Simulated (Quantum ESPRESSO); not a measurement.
SnTe: equation of state with HLE16

The system is SnTe.

```
Te Sn
1.0
     0.00000    3.15085    3.15085
     3.15085    0.00000    3.15085
     3.15085    3.15085    0.00000
Te Sn
1 1
Direct
  0.50000 0.50000 0.50000
  0.00000 0.00000 0.00000
```

| Item | Value |
| --- | --- |
| Program | Quantum ESPRESSO 7.5 |
| Task | equation of state |
| Functional | HLE16 |
| Potentials or basis | PseudoDojo 0.4.1 SR PBE standard |
| Cutoff | 1088 eV |
| Density cutoff | 4354 eV |
| k mesh | 7 × 7 × 7 |
| Occupations | fermi-dirac, width 0.05 eV |
| Spin | no spin polarisation |
| Mixing beta | 0.5 |
| Most SCF iterations | 120 |
| SCF threshold | 4e-10 Ry |

| Item | Value |
| --- | --- |
| Equilibrium volume | 27.50 Å³/atom (rough: see the caveat) |
| Bulk modulus | 50 GPa (rough) |

Energy against volume, from the lowest point:
```csv
volume (Å³/atom),energy (meV/atom)
29.404,0.00
30.030,12.61
30.656,27.86
31.281,45.42
31.907,65.01
32.532,86.38
33.158,109.31
```

All runs of the series together: 3.6 min on 1 thread of Intel(R) Xeon(R) CPU @ 2.60GHz (Ice Lake), with other jobs on the host.

Caveat: the potentials were made for another functional, which shifts forces and pressure; the potentials were made for a functional far from this one; this odd mesh misses L, where the gap lies, so gap, dielectric constants and Born charges aren't listed; the minimum lies near or beyond the end of the volumes run. Spin-orbit coupling is left out, which matters for the levels of Te.
